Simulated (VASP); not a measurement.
# KI (Fm-3m) in VASP: further runs, part 2 of 2

VASP 6.6.1. Earlier steps stand in the parts before.

## Step 5: Single point, r2SCAN

POSCAR reads:

```
KI
1.0
    0.0000000000      3.5445661365      3.5445661365
    3.5445661365      0.0000000000      3.5445661365
    3.5445661365      3.5445661365      0.0000000000
K I
1 1
Direct
    0.0000000000      0.0000000000      0.0000000000
    0.5000000000      0.5000000000      0.5000000000
```

INCAR.step1 reads:

```
ALGO = Normal
EDIFF = 1E-5
ENCUT = 550
GGA = PE
GGA_COMPAT = False
ISMEAR = 0
LASPH = True
LCHARG = False
LREAL = False
LWAVE = True
NBANDS = 15
NELM = 120
PREC = Accurate
SIGMA = 0.01
```

INCAR.step2 reads:

```
ALGO = Normal
EDIFF = 1E-6
ENCUT = 550
GGA_COMPAT = False
ISIF = 2
ISMEAR = 0
ISTART = 1
LASPH = True
LCHARG = False
LMIXTAU = True
LREAL = False
LWAVE = False
METAGGA = R2SCAN
NBANDS = 15
NELM = 120
PREC = Accurate
SIGMA = 0.01
```

KPOINTS reads:

```
k-points
0
Gamma
  2 2 2
```

Potentials or basis: VASP PAW PBE potentials, release 64 (K_sv, I).

Started as:

```console
> cat potpaw_PBE.64/K_sv/POTCAR potpaw_PBE.64/I/POTCAR > POTCAR
> cp INCAR.step1 INCAR
> mpirun -np 1 vasp_std > vasp.out
> cp INCAR.step2 INCAR
> mpirun -np 1 vasp_std > vasp.out
```

OUTCAR:

```text
EDIFF = 1E-6
   ENCUT = 550
   ISIF = 2
   ISMEAR = 0
   ISTART = 1
   LASPH = True
   LREAL = False
   METAGGA = R2SCAN
   NELM = 120
   PREC = Accurate

 ion  position               nearest neighbor table
   1  0.000  0.000  0.000-   2 3.54   2 3.54   2 3.54   2 3.54   2 3.54   2 3.54
   2  0.500  0.500  0.500-   1 3.54   1 3.54   1 3.54   1 3.54   1 3.54   1 3.54

  LATTYP: Found a face centered cubic cell.
 ALAT       =     7.0891322730

  Lattice vectors:

 A1 = (   0.0000000000,   3.5445661365,   3.5445661365)
 A2 = (   3.5445661365,   0.0000000000,   3.5445661365)
 A3 = (   3.5445661365,   3.5445661365,   0.0000000000)

Analysis of symmetry for initial positions (statically):
=====================================================================
 Subroutine PRICEL returns:
 Original cell was already a primitive cell.

 Routine SETGRP: Setting up the symmetry group for a
 face centered cubic supercell.

 Subroutine GETGRP returns: Found 48 space group operations
 (whereof 48 operations were pure point group operations)
 out of a pool of 48 trial point group operations.

The static configuration has the point symmetry O_h .

Analysis of symmetry for dynamics (positions and initial velocities):
=====================================================================
 Subroutine PRICEL returns:
 Original cell was already a primitive cell.

 Routine SETGRP: Setting up the symmetry group for a
 face centered cubic supercell.

 Subroutine GETGRP returns: Found 48 space group operations
 (whereof 48 operations were pure point group operations)
 out of a pool of 48 trial point group operations.

The dynamic configuration has the point symmetry O_h .

 Subroutine INISYM returns: Found 48 space group operations
 (whereof 48 operations are pure point group operations),
 and found     1 'primitive' translations

----------------------------------------------------------------------------------------

[... 99 lines left out ...]
   LEPSILON=     F    determine dielectric tensor
   LRPA    =     F    only Hartree local field effects (RPA)
 non-spin polarized calculation
 Gauss-broadening in eV      SIGMA  =   0.01
  energy-cutoff  :      550.00
  volume of cell :       89.07
 maximum number of plane-waves:      2637
 NGX is ok and might be reduce to    40
   NGX = 19   NGY = 19   NGZ = 19

 number of electron      15.9999999 magnetization

 Free energy of the ion-electron system (eV)
  ---------------------------------------------------
  ext. energy  EPLUGINS =         0.00000000
  ---------------------------------------------------
  free energy    TOTEN  =       -33.84845065 eV

  energy without entropy =      -33.84845065  energy(sigma->0) =      -33.84845065

 E-fermi :  -0.6324     XC(G=0):  -7.4439

 val. band max:       -0.7278851792   @ k =   0.0000   0.0000   0.0000
 cond. band min:       3.8164640920   @ k =   0.0000   0.0000   0.0000
 fundamental gap:      4.5443492712
 Fermi energy:        -0.6323652507

 k-point     1 :       0.0000    0.0000    0.0000
  band No.  band energies     occupation
      1     -30.5135      2.00000
      2     -13.2261      2.00000
      3     -13.2261      2.00000
      4     -13.2261      2.00000
      5     -11.5040      2.00000
      6      -0.7279      2.00000
      7      -0.7279      2.00000
      8      -0.7279      2.00000
      9       3.8165      0.00000
     10       6.2698      0.00000
     11       6.2698      0.00000
     12       6.2698      0.00000
     13       7.1051      0.00000
     14       7.1051      0.00000
[... 23 lines left out ...]
      2     -13.2677      2.00000
      3     -13.2430      2.00000
      4     -13.2430      2.00000
      5     -11.3515      2.00000
      6      -1.7417      2.00000
      7      -1.1004      2.00000
      8      -1.1004      2.00000
      9       4.6123      0.00000
     10       5.6927      0.00000
     11       8.0251      0.00000
     12       8.6441      0.00000
     13       8.7153      0.00000
     14       9.5103      0.00000
     15       9.5103      0.00000

------------------------ aborting loop because EDIFF is reached ----------------------------------------

  FORCE on cell =-STRESS in cart. coord.  units (eV):
  Direction    XX          YY          ZZ          XY          YZ          ZX
  --------------------------------------------------------------------------------------
  -------------------------------------------------------------------------------------
  Total        0.3511636      0.3511636      0.3511636      0.0000000      0.0000000      0.0000000
  in kB        6.3168542      6.3168542      6.3168542      0.0000000      0.0000000      0.0000000
  external PRESSURE =       6.3168542 kB  Pullay stress =       0.0000000 kB

 VOLUME and BASIS-vectors are now :
 -----------------------------------------------------------------------------
  energy-cutoff  :      550.00
  volume of cell :       89.07
      direct lattice vectors                 reciprocal lattice vectors
     0.000000000  3.544566136  3.544566136    -0.141060988  0.141060988  0.141060988
     3.544566136  0.000000000  3.544566136     0.141060988 -0.141060988  0.141060988
     3.544566136  3.544566136  0.000000000     0.141060988  0.141060988 -0.141060988

 POSITION                                       TOTAL-FORCE (eV/Angst)
 -----------------------------------------------------------------------------------
      0.00000      0.00000      0.00000        -0.000000     -0.000000     -0.000000
      3.54457      3.54457      3.54457         0.000000      0.000000      0.000000
 -----------------------------------------------------------------------------------
    total drift:                                0.000000     -0.000000     -0.000000

  FREE ENERGIE OF THE ION-ELECTRON SYSTEM (eV)
  ---------------------------------------------------
  free  energy   TOTEN  =       -33.8484506528 eV

  energy  without entropy=      -33.8484506528  energy(sigma->0) =      -33.84845065
```

OUTCAR.step1:

```text
EDIFF = 1E-5
   ENCUT = 550
   GGA = PE
   ISMEAR = 0
   LASPH = True
[... 251 lines left out ...]
 -----------------------------------------------------------------------------------
      0.00000      0.00000      0.00000        -0.000000     -0.000000      0.000000
      3.54457      3.54457      3.54457         0.000000      0.000000      0.000000
 -----------------------------------------------------------------------------------
    total drift:                                0.000000     -0.000000     -0.000000

  FREE ENERGIE OF THE ION-ELECTRON SYSTEM (eV)
  ---------------------------------------------------
  free  energy   TOTEN  =        -5.4134054007 eV

  energy  without entropy=       -5.4134054007  energy(sigma->0) =       -5.41340540
```

OSZICAR.step1:

```text
N       E                     dE             d eps       ncg     rms          rms(c)
DAV:   1     0.932541915274E+02    0.93254E+02   -0.65890E+03    90   0.948E+02
DAV:   2     0.561830414818E+00   -0.92692E+02   -0.83668E+02   118   0.213E+02
DAV:   3    -0.527227687452E+01   -0.58341E+01   -0.58052E+01   125   0.464E+01
DAV:   4    -0.551913255241E+01   -0.24686E+00   -0.24667E+00   158   0.916E+00
DAV:   5    -0.552025343194E+01   -0.11209E-02   -0.11209E-02   125   0.609E-01    0.302E+00
DAV:   6    -0.541227905783E+01    0.10797E+00   -0.13119E-01    97   0.176E+00    0.219E+00
DAV:   7    -0.540529301599E+01    0.69860E-02   -0.15356E-01   111   0.179E+00    0.904E-01
DAV:   8    -0.541277878599E+01   -0.74858E-02   -0.13363E-02   105   0.745E-01    0.139E-01
DAV:   9    -0.541314403295E+01   -0.36525E-03   -0.10903E-03   125   0.161E-01    0.623E-02
DAV:  10    -0.541338735340E+01   -0.24332E-03   -0.29136E-04    90   0.103E-01    0.107E-02
DAV:  11    -0.541340498770E+01   -0.17634E-04   -0.26407E-05   104   0.297E-02    0.152E-02
DAV:  12    -0.541340540066E+01   -0.41296E-06   -0.30916E-06    66   0.110E-02
   1 F= -.54134054E+01 E0= -.54134054E+01  d E =-.129562E-24
```

Run time: 34 s. Hardware: 1 thread of Intel Xeon Platinum 8375C at 2.90GHz (Ice Lake), shared host; peak memory 0.25 GiB.

Results:

```
Free energy            : -33.8485 eV
Pressure               : 0.6 GPa
Band gap on the k mesh : 4.54 eV
```

Caveat: the k points lie up to 0.77 Å⁻¹ apart; the PAW data sets were made with another functional, which shifts forces and pressure a little; spin-orbit coupling is left out, which moves the levels of the heavy elements.

## Step 6: Single point, PBE

INCAR reads:

```
SYSTEM = KI
ALGO = Normal
EDIFF = 1E-6
ENCUT = 500
GGA = PE
GGA_COMPAT = .FALSE.
ISIF = 2
ISMEAR = 0
LASPH = .TRUE.
LCHARG = .FALSE.
LREAL = .FALSE.
LWAVE = .FALSE.
NBANDS = 15
NELM = 120
PREC = Accurate
SIGMA = 0.01
```

KPOINTS reads:

```
k-points
0
G
  4 4 4
  0 0 0
```

POSCAR is that of step 5.

Potentials or basis: VASP PAW PBE potentials, release 64 (K_sv, I).

Started as:

```console
> cat potpaw_PBE.64/K_sv/POTCAR potpaw_PBE.64/I/POTCAR > POTCAR
> mpirun -np 1 vasp_std > vasp.out
```

OUTCAR:

```text
SYSTEM = KI
   EDIFF = 1E-6
   ENCUT = 500
   GGA = PE
   ISIF = 2
   ISMEAR = 0
   LASPH = .TRUE.
   LREAL = .FALSE.
   NELM = 120
   PREC = Accurate

 ion  position               nearest neighbor table
   1  0.000  0.000  0.000-   2 3.54   2 3.54   2 3.54   2 3.54   2 3.54   2 3.54
   2  0.500  0.500  0.500-   1 3.54   1 3.54   1 3.54   1 3.54   1 3.54   1 3.54

  LATTYP: Found a face centered cubic cell.
 ALAT       =     7.0891322730

  Lattice vectors:

[... 314 lines left out ...]

  FORCE on cell =-STRESS in cart. coord.  units (eV):
  Direction    XX          YY          ZZ          XY          YZ          ZX
  --------------------------------------------------------------------------------------
  -------------------------------------------------------------------------------------
  Total        0.2771547      0.2771547      0.2771547      0.0000000      0.0000000      0.0000000
  in kB        4.9855559      4.9855559      4.9855559      0.0000000      0.0000000      0.0000000
  external PRESSURE =       4.9855559 kB  Pullay stress =       0.0000000 kB

 VOLUME and BASIS-vectors are now :
 -----------------------------------------------------------------------------
  energy-cutoff  :      500.00
  volume of cell :       89.07
      direct lattice vectors                 reciprocal lattice vectors
     0.000000000  3.544566136  3.544566136    -0.141060988  0.141060988  0.141060988
     3.544566136  0.000000000  3.544566136     0.141060988 -0.141060988  0.141060988
     3.544566136  3.544566136  0.000000000     0.141060988  0.141060988 -0.141060988

 POSITION                                       TOTAL-FORCE (eV/Angst)
 -----------------------------------------------------------------------------------
      0.00000      0.00000      0.00000         0.000000     -0.000000      0.000000
      3.54457      3.54457      3.54457        -0.000000      0.000000     -0.000000
 -----------------------------------------------------------------------------------
    total drift:                                0.000000     -0.000000     -0.000000

  FREE ENERGIE OF THE ION-ELECTRON SYSTEM (eV)
  ---------------------------------------------------
  free  energy   TOTEN  =        -5.5585556430 eV

  energy  without entropy=       -5.5585556430  energy(sigma->0) =       -5.55855564
```

OSZICAR:

```text
N       E                     dE             d eps       ncg     rms          rms(c)
DAV:   1     0.904625541446E+02    0.90463E+02   -0.62990E+03   240   0.873E+02
DAV:   2     0.331200190294E+00   -0.90131E+02   -0.82980E+02   303   0.205E+02
DAV:   3    -0.549507301947E+01   -0.58263E+01   -0.57981E+01   348   0.463E+01
DAV:   4    -0.563996115589E+01   -0.14489E+00   -0.14485E+00   382   0.680E+00
DAV:   5    -0.564131637044E+01   -0.13552E-02   -0.13552E-02   347   0.614E-01    0.300E+00
DAV:   6    -0.555670154319E+01    0.84615E-01   -0.95236E-02   282   0.176E+00    0.214E+00
DAV:   7    -0.555262716617E+01    0.40744E-02   -0.11862E-01   317   0.170E+00    0.787E-01
DAV:   8    -0.555798602121E+01   -0.53589E-02   -0.13111E-02   282   0.722E-01    0.123E-01
DAV:   9    -0.555839142945E+01   -0.40541E-03   -0.96633E-04   317   0.177E-01    0.744E-02
DAV:  10    -0.555851521849E+01   -0.12379E-03   -0.13211E-04   293   0.645E-02    0.205E-02
DAV:  11    -0.555855584121E+01   -0.40623E-04   -0.57507E-05   268   0.435E-02    0.186E-02
DAV:  12    -0.555855564301E+01    0.19820E-06   -0.29138E-06   316   0.131E-02
   1 F= -.55585556E+01 E0= -.55585556E+01  d E =-.828413E-94
```

stdout:

```text
POSCAR found type information on POSCAR K I
 POSCAR found :  2 types and       2 ions
 scaLAPACK will be used
 LDA part: xc-table for (Slater+PW92), standard interpolation
 POSCAR, INCAR and KPOINTS ok, starting setup
 FFT: planning ... GRIDC
 FFT: planning ... GRID_SOFT
 FFT: planning ... GRID
 WAVECAR not read
 entering main loop
```

Run time: 13 s. Hardware: 1 thread of Intel Xeon Platinum 8375C at 2.90GHz (Ice Lake), shared host; peak memory 0.23 GiB.

What came out:

```
Free energy            : -5.5586 eV
Pressure               : 0.5 GPa
Band gap on the k mesh : 3.94 eV
```

Levels at points of the mesh, in eV from the valence-band top:
```tsv
k point	band 6	band 7	band 8	band 9	band 10	band 11
(0.00, 0.00, 0.00)	0.00	0.00	0.00	3.94	6.50	6.50
(0.50, 0.00, 0.00)	-1.30	-0.33	-0.33	5.51	7.68	8.12
(0.50, 0.50, 0.00)	-0.98	-0.36	-0.36	4.95	5.74	8.08
```

Caveat: spin-orbit coupling is left out, which moves the levels of the heavy elements.

## Step 7: Overview

```csv
level,potentials or basis,k mesh,cutoff (eV),gap on the mesh (eV),pressure (GPa)
LDA,"VASP PAW LDA potentials, release 64 (K_sv, I)",2 × 2 × 2,500,3.53,-0.7
PBEsol,"VASP PAW PBE potentials, release 64 (K_sv, I)",2 × 2 × 2,500,3.76,0.3
r2SCAN,"VASP PAW PBE potentials, release 64 (K_sv, I)",2 × 2 × 2,550,4.54,0.6
PBE,"VASP PAW PBE potentials, release 64 (K_sv, I)",4 × 4 × 4,500,3.94,0.5
```

Alike in all rows: task single point; no spin polarisation; cell as given; smearing gaussian 0.01 eV.

Caveats: some runs use coarse meshes; spin-orbit coupling is left out, which moves the levels of the heavy elements; the PAW data sets were made with another functional, which shifts forces and pressure a little (at least some runs).

Absolute energies hang on the potentials; compare differences alone.

## Step 8: How close it comes

Step 6. Measured gap of KI: 6.32 eV (a printed reference work, monograph). This calculation gives 3.94 eV (-2.38 eV). Spin-orbit coupling on I is left out. The value is that of PBE, without temperature or zero-point motion. Semilocal functionals fall short of measured gaps as a rule.
